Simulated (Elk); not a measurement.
Li: the change of interstitial charge with volume per atom

Results calculated with Elk 11.2.3 patched, not measured. All-electron APW+lo DFT of a crystal at fixed atoms; charges and moments inside the muffin-tin spheres and between them, moments signed along the start.

Cell of the first row (space group P6/mmm, No. 191):
```
CELL_PARAMETERS angstrom
4.84780 0.00000 0.00000
-2.42390 4.19840 0.00000
0.00000 0.00000 2.82990
ATOMIC_POSITIONS crystal
Li 0.00000 0.00000 0.00000
Li 0.66667 0.33333 0.50000
Li 0.33333 0.66667 0.50000
```

Settings of every row: method all-electron APW+lo; functional PBE; relativity scalar; k mesh 8x8x11; filling fermi-dirac; smearing width 0.0544 eV; radius times cutoff 8; density cutoff 16 1/bohr; wave l max 10; potential l max 7; inner l max 3; radial mesh scale 2; empty states per atom 8; radial step 4; loop limit 120; point nuclei yes; added local orbitals none.

Atom:
```csv
element,start moment (sign of the seed field),sphere radius (Å)
Li,0,0.9525
Li,0,0.9525
Li,0,0.9525
```

Limits: the cell comes from a prototype or a list of computed structures and needn't be the stable phase.

```csv
row,volume per atom (Å³),interstitial charge (electrons)
1,19.199,2.635052
2,19.607,2.643901
3,20.016,2.652306
4,20.22,2.656377
5,20.424,2.660344
6,20.628,?
7,20.833,2.668014
8,21.241,2.675342
9,21.65,2.682319
```

Question: what interstitial charge should row 6 give?

Worked fit of interstitial charge. Take t = volume per atom − 20, in Å³. The shown rows have t = -0.801, -0.393, 0.016, 0.22, 0.424, 0.833, 1.241, 1.65. Least squares give interstitial charge = 2.6519776 + 0.02020927 × t − 0.00110905 × t² electrons; a straight line predicts inner rows, each left out in turn, worse (root mean square 0.00053 against 2.6e-05 electrons). The rows lie off it by -0.000026, 0.000037, 0.000005, 0.000007, -0.000003, -0.000028, -0.000007, 0.000015 (root mean square 2e-05 electrons). The withheld row has t = 0.628, so the fit gives 2.6519776 + 0.02020927 × (0.628) − 0.00110905 × (0.628)² = 2.664232 electrons.

The calculation gave 2.664223 electrons. The fit lies 0.000009 electrons (0.019 % of the column's range) above it; its largest miss of a shown row is 0.000037 electrons.

Time and hardware: 9 timed runs behind this (inputs of 3 atoms) took 88 s to 4.9 min of wall time each (median 3.6 min), on one thread of various Arm Neoverse and Intel Xeon processors. Launch command: `OMP_NUM_THREADS=1 elk`. The hosts were shared, so the times are rough.
